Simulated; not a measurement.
# Zr2Cu (I4/mmm): cell relaxations under several functionals, by script

The task is cell relaxations under several functionals, for Zr2Cu (I4/mmm).

Computed with an electronic-structure code, driven from Python. The levels of theory stand in the script.

## 1. Starting point

It takes space group I4/mmm (No. 139, tetragonal). The conventional cell has a = 3.220 Å, b = 3.220 Å, c = 11.183 Å, α = 90.00°, β = 90.00°, γ = 90.00°. Zr (site symmetry 4mm) is surrounded by 4 Cu at 2.90 Å and 8 Zr at 3.04 to 3.22 Å. Around Cu (site symmetry 4/mmm) lie 8 Zr at 2.90 Å and 4 Cu at 3.22 Å.

The script holds or builds the structure itself.

## 2. The script

Contents of zr2cu.py:

```python
"""Relaxed cell of Zr2Cu under several functionals."""

import dft as az
import numpy as np

def edges_and_angles(cell):
    cell = np.asarray(cell)
    a, b, c = np.linalg.norm(cell, axis=1)
    cosines = cell[1] @ cell[2] / (b * c), cell[0] @ cell[2] / (a * c), cell[0] @ cell[1] / (a * b)
    return (a, b, c, *np.degrees(np.arccos(cosines)))

structure = (
    az.Lattice.of([-1.6102, 1.6102, 5.5916], [1.6102, -1.6102, 5.5916], [1.6102, 1.6102, -5.5916])
    .atom("Zr", [0.34, 0.34, 0.0])
    .atom("Zr", [0.66, 0.66, 0.0])
    .atom("Cu", [0.0, 0.0, 0.0])
)

base = structure.calculation()
base = base.kpoints(spacing=0.17)
base = base.occupations("fermi_dirac", width=0.05)
base = base.relax(cell=True)

levels = [("blyp", "d3bj"), ("pbesol", "none"), ("pbesol", "d3bj")]
print("level            a       b       c    alpha   beta  gamma  V/atom  steps")
for name, dispersion in levels:
    seen = []
    run = base.functional(name, dispersion=dispersion).session().plan()
    outcome = run.execute(on_event=lambda e: seen.append(e) if e["event"] == "relax_step" else None)
    cell = outcome.lattice.cell_ang
    label = name if dispersion == "none" else f"{name}+{dispersion}"
    print("{:13s} {:7.4f} {:7.4f} {:7.4f} {:6.2f} {:6.2f} {:6.2f}".format(label, *edges_and_angles(cell)), f"{abs(np.linalg.det(cell)) / len(outcome.lattice.sites):7.3f} {len(seen):5d}")
```

## 3. Launch

Launch:

```bash
> python zr2cu.py
```

Standard output:

```text
level            a       b       c    alpha   beta  gamma  V/atom  steps
DeckWarning: basis.ecutwfc = 420 eV, auto-derived from the records' recommended cutoffs: set by Zr (normal level)
blyp+d3bj      5.9230  5.9230  5.9230 149.03 149.03  44.36  18.285     6
pbesol         5.9645  5.9645  5.9645 149.00 149.00  44.40  18.701     6
pbesol+d3bj    5.8837  5.8837  5.8837 149.02 149.02  44.38  17.932     6
```

(Warnings from the package without file and line.)

It took 10 min on 1 thread of Arm Neoverse V1, shared host; peak memory 0.81 GiB.

## 4. Run by run

The 3 runs, in the order started:

| run | functional | dispersion | energy (eV/atom) | final volume (Å³/atom) | SCF cycles in all | CPU time (s) |
| --- | --- | --- | --- | --- | --- | --- |
| 1 | blyp | d3bj | -5010.5255 | 18.28 | 44 | 200 |
| 2 | pbesol | none | -4948.8213 | 18.70 | 43 | 200 |
| 3 | pbesol | d3bj | -4949.4082 | 17.93 | 44 | 200 |

Energies are free energies F = E - TS of the smeared occupations. Totals under unlike functionals or potentials can't be compared directly.

## 5. The relaxation of run 1, step by step

The steps of the relaxation:

| step | E - E(step 1) (eV/cell) | largest force component (eV/Å) | pressure (GPa) | volume (Å³) |
| --- | --- | --- | --- | --- |
| 1 | 0.0000 | 0.9362 | -5.17 | 57.99 |
| 2 | 0.1772 | 2.1278 | 5.08 | 53.21 |
| 3 | -0.1164 | 0.0845 | -1.19 | 55.43 |
| 4 | -0.1190 | 0.0023 | 0.34 | 54.70 |
| 5 | -0.1192 | 0.0018 | 0.01 | 54.85 |
| 6 | -0.1185 | 0.0018 | 0.00 | 54.85 |

Step 1 is the start. Step 6 repeats the geometry before it on a plane-wave basis chosen anew for that cell, so its energy need not be comparable with the rows above. Step 2 was tried and not accepted.

Lengths and angles in the start's conventional setting:

|  | before | after | change |
| --- | --- | --- | --- |
| a (Å) | 3.220 | 3.162 | -1.8 % |
| b (Å) | 3.220 | 3.162 | -1.8 % |
| c (Å) | 11.183 | 10.969 | -1.9 % |
| volume (Å³/atom) | 19.33 | 18.28 | -5.4 % |
| shortest distance (Å) | 2.896 | 2.803 | -3.2 % |
| space group (0.01 Å) | I4/mmm | I4/mmm | same |

Forces and stress were held to the start's 16 operations: a distortion of lower symmetry was not tested.

## 6. How the relaxation of run 3 went

The steps of the relaxation:

| step | energy from step 1 (eV/cell) | largest force component (eV/Å) | pressure (GPa) | volume (Å³) |
| --- | --- | --- | --- | --- |
| 1 | 0.0000 | 1.0084 | -7.43 | 57.99 |
| 2 | 0.1270 | 2.0915 | 9.01 | 50.93 |
| 3 | -0.1817 | 0.2318 | -1.12 | 54.31 |
| 4 | -0.1865 | 0.1009 | -0.08 | 53.82 |
| 5 | -0.1871 | 0.0018 | -0.01 | 53.80 |
| 6 | -0.1863 | 0.0015 | -0.01 | 53.80 |

Step 1 is the start. Step 6 repeats the geometry before it on a plane-wave basis chosen anew for that cell, so its energy need not be comparable with the rows above. Step 2 was tried and not accepted.

Lengths and angles in the start's conventional setting:

|  | before | after | change |
| --- | --- | --- | --- |
| a (Å) | 3.220 | 3.142 | -2.4 % |
| b (Å) | 3.220 | 3.142 | -2.4 % |
| c (Å) | 11.183 | 10.896 | -2.6 % |
| volume (Å³/atom) | 19.33 | 17.93 | -7.2 % |
| shortest distance (Å) | 2.896 | 2.780 | -4.0 % |
| space group (0.01 Å) | I4/mmm | I4/mmm | same |

Forces and stress were held to the start's 16 operations: a distortion of lower symmetry was not tested.

## 7. Summary of results

| quantity | value |
| --- | --- |
| runs compared | 3 |
| relaxed volume | 17.93 (pbesol d3bj) to 18.70 Å³/atom (pbesol) |

What this shows: From smallest to largest: PBEsol+D3BJ (17.93 Å³ an atom, -7.2 % against the start), BLYP+D3BJ (18.28 Å³ an atom, -5.4 % against the start) and PBEsol (18.70 Å³ an atom, -3.3 % against the start). The spread is 4.3 % in volume. In run 1, over 3 moves the cell shrank by 5.4 % in volume, and the space group stayed I4/mmm. In run 3, the volume shrank by 7.2 % over 3 moves, and the space group stayed I4/mmm. BLYP and dispersion corrections can be off by several per cent in the lattices of metals, and by several GPa in the pressure at a fixed cell. Edges and angles that the script prints are those of the cell as typed, here a primitive one.
